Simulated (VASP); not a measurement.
A run of VASP 6.6.1:

File INCAR:

```
SYSTEM = Al15CoN16
PREC     = Accurate       ! precision mode
ENCUT    = 450            ! plane-wave cutoff, eV
EDIFF    = 1E-5           ! SCF threshold, eV
ISMEAR   = 0              ! smearing method
SIGMA    = 0.03           ! smearing width, eV
LREAL    = Auto         
LASPH    = .TRUE.         ! aspherical terms in the spheres
NELM     = 120            ! most SCF steps
ALGO     = Normal         ! electronic algorithm
ISIF     = 2              ! what is computed and relaxed
LWAVE    = .FALSE.        ! write WAVECAR
LCHARG   = .FALSE.        ! write CHGCAR
ISPIN    = 2              ! spin polarisation
MAGMOM   = 2 0 0 0 0 0 0 0 0 0 0 0 0 0 0 0 0 0 0 0 0 0 0 0 0 0 0 0 0 0 0 0 ! initial moments
LORBIT   = 11             ! projections on sites
NUPDOWN  = 2              ! fixed moment
LMAXMIX  = 4              ! l up to which the mixer works
LDAU     = .TRUE.         ! DFT+U
LDAUTYPE = 2            
LDAUL    = 2 -1 -1        ! shell
LDAUU    = 4 0 0          ! U, eV
LDAUJ    = 0 0 0        
LDAUPRINT= 1            
GGA      = PS             ! functional
ISYM     = 0            
KPAR     = 4
```

The input KPOINTS:

```
regular mesh
0
G
  3 3 2
  0 0 0
```

POSCAR

```
Al15CoN16                               
1.0
    6.2200008610      0.0000000000      0.0000000000
   -3.1100004305      5.3866787572      0.0000000000
    0.0000000000      0.0000000000      9.9600000000
  Co              Al              N             
     1    15    16
Direct
     0.3335150572688744    0.1663755169419767    0.9998826939994846
     0.3339535781045957    0.1670158651185435    0.4998697030027484
     0.3366598890282583    0.6685181688654034    0.0018538401508738
     0.3341994603497865    0.6672114795026574    0.5006177264790899
     0.8343903716200416    0.1680711687371176    0.0010245544753325
     0.8339570074391978    0.1671017853941122    0.5006365401659967
     0.8334859880083215    0.6686999138763133    0.0018346977516030
     0.8343298570817061    0.6674419446799869    0.5006271404586966
     0.1663442451631141    0.3330964599483605    0.2506446440679388
     0.1673103338820413    0.3343633059753276    0.7497178173203156
     0.1664655937802767    0.8317290811033927    0.2512676089924623
     0.1676576386790801    0.8350679180707820    0.7504424440365165
     0.6673258169883116    0.3334967227496317    0.2506740109312909
     0.6671965720387122    0.3343281110048445    0.7496692619673891
     0.6674634850786823    0.8340452906630471    0.2511883163070791
     0.6672677813291436    0.8343431051235438    0.7505926733097112
     0.3327301592354257    0.1649976532521527    0.1956264461206569
     0.3339224575221131    0.1677087164222258    0.6908443634938422
     0.3343584963945858    0.6665835419000586    0.1922918017956608
     0.3342364022244204    0.6682424710975493    0.6914118008476653
     0.8337400963490899    0.1672767511027923    0.1915600704443420
     0.8336478059097927    0.1671291053843214    0.6911850688616348
     0.8334994335060025    0.6668823857452615    0.1922653317666768
     0.8342260415405530    0.6682522545951263    0.6913954958322966
     0.1670977020817193    0.3339382863391847    0.4416949143222301
     0.1666252683979544    0.3390567497497745    0.9399724348822869
     0.1673026540344565    0.8332381141653751    0.4418671465487250
     0.1651579760598520    0.8284619208689489    0.9419648498495178
     0.6677569277667116    0.3341250891194256    0.4417571357245976
     0.6735604217256936    0.3392008385154296    0.9397812654795034
     0.6675487780056344    0.8339576034306898    0.4417184959100438
     0.6685667034058373    0.8356266805566245    0.9417017047037980
```

Potentials or basis: VASP PAW PBE potentials, release 64 (Co, Al, N).

Run with:

```console
$ cat potpaw_PBE.64/Co/POTCAR potpaw_PBE.64/Al/POTCAR potpaw_PBE.64/N/POTCAR > POTCAR
$ mpirun -np 4 vasp_std > vasp.out
```

Hardware: 4 MPI ranks on Intel(R) Xeon(R) 6975P-C (Granite Rapids), with other jobs on the host.

Q: Estimate the wall time of this run.

A: It took 4.9 min on 4 MPI ranks on Intel(R) Xeon(R) 6975P-C (Granite Rapids), on a shared host, peak memory 0.71 GiB a rank. Counts: scf iterations 21, k points 10.
